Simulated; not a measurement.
# Point defect: N on an O site in KNbO3

The calculation used DFT PBE, scalar-relativistic, plane waves, PAW. (420 eV cutoff, 2×2×2 k-mesh, Gaussian smearing of 0.01 eV, collinear spin)

Host crystal, relaxed:

```
CELL_PARAMETERS angstrom
3.99308 0.00000 0.00000
0.00000 3.99308 0.00000
0.00000 0.00000 4.22059
ATOMIC_POSITIONS crystal
K 0.50000 0.50000 0.50650
Nb 0.00000 0.00000 0.02429
O 0.50000 0.00000 0.97260
O 0.00000 0.50000 0.97260
O 0.00000 0.00000 0.45881
```

Supercell of 40 atoms, rows in host cell vectors: 0 0 -2; 2 0 -1; 0 -2 -1. Atoms relax at the host's cell, keeping the symmetry that the supercell leaves at the site. The cell is small, so energies carry finite-size errors of tenths of an eV. The host's Kohn–Sham gap is 1.59 eV. Atoms are taken from and returned to the elements' standard states.

Defect: N on an O site set at (0.500, 0.000, 0.973) of the host cell. Before relaxation its nearest neighbours are 2 Nb at 2.01 Å.

```json
{"charge": "0", "E_f at the valence band top (eV)": "5.08", "moment (μB)": "1.00", "largest move (Å)": "0.06", "atoms near the site": "2 Nb at 2.03 Å, 4 O at 2.80 Å, 2 K at 2.81 Å"}
```

Cost: 6 of the runs behind this took 4 s to 2.7 min of wall time each (median 4.6 s), on 1 to 4 threads of Intel Xeon 6975P-C (Granite Rapids) or Intel Xeon Platinum 8488C (Sapphire Rapids), where recorded. Some machines were shared, so the times are rough. The program was a development build.
